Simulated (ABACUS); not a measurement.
## LaN under changes of volume

One of the cells (18.666 Å³/atom); the others are scaled copies at fixed shape and fractional positions:

```
CELL_PARAMETERS angstrom
4.45848 0.00000 0.00000
0.00000 4.45848 0.00000
0.00000 0.00000 3.75611
ATOMIC_POSITIONS crystal
La 0.00000 0.50000 0.73851
La 0.50000 0.00000 0.26149
N 0.00000 0.00000 0.00000
N 0.50000 0.50000 0.00000
```

The cell comes from a database or a generator and needn't be the stable form of this composition.

| Item | Value |
| --- | --- |
| Program | ABACUS 3.10.1 |
| Functional | PBEsol |
| Potentials or basis | PseudoDojo NC SR 0.4.1 PBEsol standard |
| Cutoff | 1510 eV |
| Density cutoff | 6041 eV |
| Basis | plane waves |
| k mesh | 6 × 6 × 7 |
| Occupations | fermi-dirac, width 0.05 eV |
| Spin | no spin polarisation |

```tsv
volume (Å³/atom)	energy over the lowest point (meV/atom)	pressure (GPa)	gap on the mesh (eV)	largest force (eV/Å)
17.546	?	?	?	?
17.919	0.00	0.1	1.63	0.325
18.293	2.47	-2.2	1.64	0.070
18.666	10.13	-4.3	1.64	0.168
19.039	22.47	-6.2	1.60	0.387
19.413	39.02	-8.0	1.52	0.590
19.786	59.36	-9.5	1.45	0.781
```

Q: What does the run at 17.546 Å³/atom give?

A: Energy over the lowest point 3.30 meV/atom; pressure 2.7 GPa; gap on the mesh 1.63 eV; largest force 0.600 eV/Å.

Worked out: A Birch-Murnaghan fit of order 3 (a polynomial in V^(-2/3)) to the other rows has its minimum at 17.94 Å³/atom with B0 = V·E''(V) = 118 GPa and B' = 4.1 at fixed shape and positions, which overstates the stiffness. It gives 3.29 meV/atom at 17.546 Å³/atom, against the run's 3.30, and -dE/dV = 2.7 GPa, against 2.7. A parabola through the other rows of the gap, of slope 2.9 eV per unit of ln V there, extrapolates to 1.58 eV, against the run's 1.63.

Energies are extrapolated to zero smearing.

Caveats: there are fewer bands than atomic start orbitals, so a level may be missed at k points of high symmetry; spin-orbit coupling is left out, which moves the levels of the heavy elements; an odd mesh through Γ misses points on the zone boundary, where band edges often lie.

Timing: 7 timed runs behind this (PBEsol equation of state; inputs of 4 atoms) needed 82 s to 2 min of wall time each (median 1.7 min), on 4 MPI ranks of Intel Xeon Platinum 8488C (Sapphire Rapids). Launch command: `OMP_NUM_THREADS=1 mpirun -np 4 abacus > log`. The hosts were shared with other jobs, which can slow a run.
